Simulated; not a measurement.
The system is BiClO.

```
CELL_PARAMETERS angstrom
3.88551 0.00000 0.00000
0.00000 3.88551 0.00000
0.00000 0.00000 7.34890
ATOMIC_POSITIONS crystal
Bi 0.00000 0.50000 0.67096
Bi 0.50000 0.00000 0.32904
Cl 0.50000 0.00000 0.85280
Cl 0.00000 0.50000 0.14720
O 0.50000 0.50000 0.50000
O 0.00000 0.00000 0.50000
```

* Program: an electronic-structure code
* Task: relaxation of cell and atoms
* Functional: revPBE
* Dispersion: D4
* Potentials or basis: built-in PAW
* Cutoff: 420 eV (not typed: the program's choice for these potentials)
* k mesh: 7 × 7 × 4
* Occupations: fermi-dirac, width 0.05 eV
* Spin: no spin polarisation

At the start: volume 18.49 Å³/atom.

Question: Where does the relaxation end?

Answer: It ends after 5 steps and the volume is 18.59 Å³/atom (+0.5 %); space group P4/nmm (No. 129, to 0.05 Å).

Step by step:
```tsv
step	energy change (eV)	largest force (eV/Å)	volume (Å³)
1	0.0000	0.3831	110.95
2	-0.0041	0.3408	112.15
3	-0.0110	0.0287	111.98
4	-0.0122	0.0093	111.52
5	-0.0132	0.0094	111.52
```

Final structure:
```
Bi Cl O
1.0
     3.90891    0.00000    0.00000
     0.00000    3.90891    0.00000
     0.00000    0.00000    7.29848
Bi Cl O
2 2 2
Direct
  0.00000 0.50000 0.67389
  0.50000 0.00000 0.32611
  0.50000 0.00000 0.85477
  0.00000 0.50000 0.14523
  0.50000 0.50000 0.50000
  0.00000 0.00000 0.50000
```

The cell as given is a measured one (18.49 Å³/atom); revPBE+D4 puts the equilibrium volume +0.5 % from it, thermal expansion not counted.

Caveat: the plane-wave basis is chosen anew once the cell has moved, so the energies of steps on either side of that aren't comparable; the PAW data sets come from PBE, with cores solved anew for the run's functional, which leaves a small shift of forces and pressure.

Cost: the revPBE+D4 cell relaxation behind this (6 atoms in its input) took 6.8 s of wall time on 2 threads of AMD EPYC 9R45 (Zen 5), with a peak memory of 0.52 GiB. Command: `dft run input.yaml --threads 2 --pin off --max-ram 5632MiB --backend cpu --events-out ev --progress --plain --runs-dir out`. The host was shared, so the time is rough. The program was a development build.
